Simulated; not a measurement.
NaCl: one input, then a changed one

The cell is a database entry far from equilibrium at this level of theory, probably a faulty or high-pressure entry; it serves as a test geometry alone. The listed cell was then made from it by scaling, straining or moving an atom.

First run: DFT, r2SCAN, all-electron LAPW, scalar-relativistic.

Command: `dft run input.yaml --threads 1 --pin off --max-ram 2048MiB --backend cpu --events-out ev --progress --plain --runs-dir out` The run took 8.4 s on 1 thread of Intel(R) Xeon(R) Platinum 8375C CPU @ 2.90GHz (Ice Lake), on a shared host.

```yaml
crystal:
  lattice:
    - [2.821346613, 0.0, 0.0]
    - [0.0, 2.821346613, 0.0]
    - [0.0, 0.0, 2.821346613]
  atoms:
    - { symbol: Na, position: [0.0, 0.0, 0.0] }
    - { symbol: Cl, position: [0.5, 0.5, 0.5] }
kpoints:
  mp_grid: { grid: [9, 9, 9] }
scf:
  occupations: { method: fermi_dirac, width: 0.03 }
hamiltonian:
  xc: r2scan
  pseudopotentials: { kind: all_electron, lapw: { basis_error: 0.0005 } }
output:
  forces: true
  stress: true
  eigenvalues: true
```

Result: converged; pressure 75.0 GPa; gap on the k mesh 5.18 eV (the mesh can miss the band edges); 6 SCF iterations.

The input is then changed:

```diff
@@ -8,7 +8,8 @@
     - { symbol: Cl, position: [0.5, 0.5, 0.5] }
 kpoints:
-  mp_grid: { grid: [9, 9, 9] }
+  mp_grid: { grid: [6, 6, 6] }
 scf:
   occupations: { method: fermi_dirac, width: 0.03 }
+  mixing: { preconditioner: kerker }
 hamiltonian:
   xc: r2scan
```

(1) Predict the outcome of the changed run.

Answers

(1) It converged; energy at zero smearing +1.9 meV/atom from the first run; pressure 75.1 GPa; gap on the k mesh 4.81 eV; 8 SCF iterations.
